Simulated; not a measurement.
The system is Ni.

```
Ni
1.0
     0.00000    1.73757    1.73757
     1.73757    0.00000    1.73757
     1.73757    1.73757    0.00000
Ni
1
Direct
  0.00000 0.00000 0.00000
```

Base run:

```yaml
Program: an electronic-structure code
Functional: PBE
Potentials_or_basis: built-in PAW
Cutoff: "420 eV (not typed: the program's choice for these potentials)"
k_mesh: 11 × 11 × 11
Occupations: fermi-dirac, width 0.05 eV
Spin: collinear spin, ferromagnetic start
Starting_moments: "[2.0] μB"
Fixed_moment: 2 μB
```

Its results: pressure 38.1 GPa; site moments Ni +1.80 μB.

Task: The run is repeated on the same cell with these changes: fixed moment from 2 μB to 0.2 μB; moments at the start from [2.0] to [0.2]. What comes out?

Result: Pressure 7.1 GPa; site moments Ni +0.21 μB.

Caveats: the total moment is fixed, so each spin has its own Fermi level; the thresholds are loose for stress; the pressure on the cell as given is tens of GPa (some runs).

Time and hardware: of two timed runs behind this (PBE single point), the shorter took 0.48 s of wall time and the longer 0.57 s, on 2 threads of Intel Xeon 6975P-C (Granite Rapids). The hosts were shared, so the times are rough. The program was a development build.
